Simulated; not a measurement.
## Computed Hubbard U of Cu3Pt under several protocols (linear response)

```xyz
4
Lattice="3.7100 0.0000 0.0000 0.0000 3.7100 0.0000 0.0000 0.0000 3.7100" Properties=species:S:1:pos:R:3 pbc="T T T"
Cu    0.0000    1.8550    1.8550
Cu    1.8550    0.0000    1.8550
Cu    1.8550    1.8550    0.0000
Pt    0.0000    0.0000    0.0000
```

Plane waves and PAW, scalar-relativistic (no spin–orbit coupling), 8×8×8 k-mesh, space group Pm-3m; spin: none. U acts on the Cu 3d, Pt 5d shell and is computed by perturbation theory on the q mesh given, once.

Q: What U results, and how much does the protocol matter?

A: 
```
functional      mode  start  q mesh                          projectors  cutoff (eV)                     U (eV)  occupation in the last response cycle                    gap with U
       PBE  one shot  U = 0   2×2×2  all electron orthogonalised atomic          420  Cu 3d: 10.85, Pt 5d: 5.47               Cu 3d: 9.77, Pt 5d: 9.25  zero (metallic on this mesh)
       PBE  one shot  U = 0   2×2×2                              atomic          420  Cu 3d: 14.97, Pt 5d: 8.16               Cu 3d: 9.82, Pt 5d: 9.47  zero (metallic on this mesh)
```

With all else alike, changing the projectors from all electron orthogonalised atomic to atomic moves U on Cu 3d by +4.12 eV. With all else alike, changing the projectors from all electron orthogonalised atomic to atomic moves U on Pt 5d by +2.69 eV. The values for Cu 3d spread over 4.1 eV, so a U holds for its own projectors and protocol alone. Values over 10 eV mark a shell too full or too rigid for the method, not a stronger repulsion. Of 5 runs of this kind 3 are left out: 3 didn't converge.

Caveats: filled bands differ between k-points; near a full or half-full shell U depends strongly on the state from which it is measured; the q mesh wasn't varied.

Two timed runs behind this (inputs of 4 atoms) needed 3.6 min of wall time each, on 4 threads of Arm Neoverse N1. Launch command: `dft run input.yaml --threads 4 --pin off --max-ram 6144MiB --backend cpu --events-out ev --progress --plain --runs-dir out`. The hosts were shared, so the times are rough. The program was a development build.
